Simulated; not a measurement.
# Ge interstitial in SiGe

The calculation used an electronic-structure code, DFT PBE, scalar-relativistic, plane waves, PAW. Settings: 420 eV cutoff, 2×2×2 k-mesh, shifted by half a step, Gaussian smearing of 0.01 eV, collinear spin in charge +1, +3 alone.

Host crystal, relaxed:

```cif
data_structure
_symmetry_space_group_name_H-M 'P 1'
_symmetry_Int_Tables_number 1
_cell_length_a 3.9586
_cell_length_b 3.9586
_cell_length_c 3.9586
_cell_angle_alpha 60.000
_cell_angle_beta 60.000
_cell_angle_gamma 60.000
_cell_volume 43.86
loop_
_atom_site_label
_atom_site_type_symbol
_atom_site_fract_x
_atom_site_fract_y
_atom_site_fract_z
_atom_site_occupancy
Si1 Si 0.00000 0.00000 0.00000 1
Ge1 Ge 0.75000 0.75000 0.75000 1
```

Supercell of 32 atoms, rows in host cell vectors: 3 -1 -1; -1 3 -1; -1 -1 3. Atoms relax at the host's cell, keeping the symmetry that the supercell leaves at the site. The cell is small, so energies carry finite-size errors of tenths of an eV. The host's Kohn–Sham gap is 0.61 eV. Atoms are taken from and returned to the elements' standard states. Charged cells are corrected for image charges with the computed static dielectric tensor (mean 15.2) and aligned with the host's potential at far atoms (alignment terms reach 0.69 eV). No band-filling term is added, and the Fermi level counts from the host's valence band top.

Starting moments were lost in some runs.

Defect: Ge interstitial set at (0.250, 0.250, 0.250) of the host cell. Before relaxation its nearest neighbours are 4 Si at 2.42 Å, 6 Ge at 2.80 Å.

| charge | E_f at the valence band top (eV) | over the neutral state (eV) | moment (μB) | largest move (Å) | atoms near the site |
| --- | --- | --- | --- | --- | --- |
| +3 | 4.09 | 0.33 | 0.50 | 0.12 | 4 Si at 2.54 Å, 6 Ge at 2.87 Å |
| +2 | 2.88 | -0.88 | 0.00 | 0.11 | 4 Si at 2.54 Å, 6 Ge at 2.88 Å |
| +1 | 3.19 | -0.58 | 0.50 | 0.10 | 4 Si at 2.52 Å, 6 Ge at 2.88 Å |
| 0 | 3.77 | 0.00 | 0.00 | 0.09 | 4 Si at 2.51 Å, 6 Ge at 2.88 Å |

Among the charges computed the stable one is +2 at the valence band top, changing to +1 at 0.30 eV, changing to 0 at 0.58 eV. In charge +3 the extra carrier would gain by moving to a band edge of the host, so it isn't bound in the gap. In charge +3, +1, 0 the cell has partly filled bands: a level of the defect may be part filled, the carrier may sit in the host's bands, or levels may cross between the k points, so transitions that involve it are doubtful. Other sites of the defect weren't tried. Fractional moments come from partly filled bands of the small cell.

Run times: 7 of the runs behind this (inputs of 2 to 33 atoms) took 1.4 to 27 s of wall time each (median 14 s), on 1 to 4 threads (processor not recorded). Among them: PBE single point (32 atoms), 7.3 s on 4 threads; PBE relaxation (4 runs, 33 atoms), 14 to 27 s each on 4 threads. Launch command of the longest: `dft run input.yaml --threads 4 --pin off --max-ram 6144MiB --backend cpu --events-out ev --progress --plain --runs-dir out`. This isn't a like-for-like benchmark. The program was a development build.
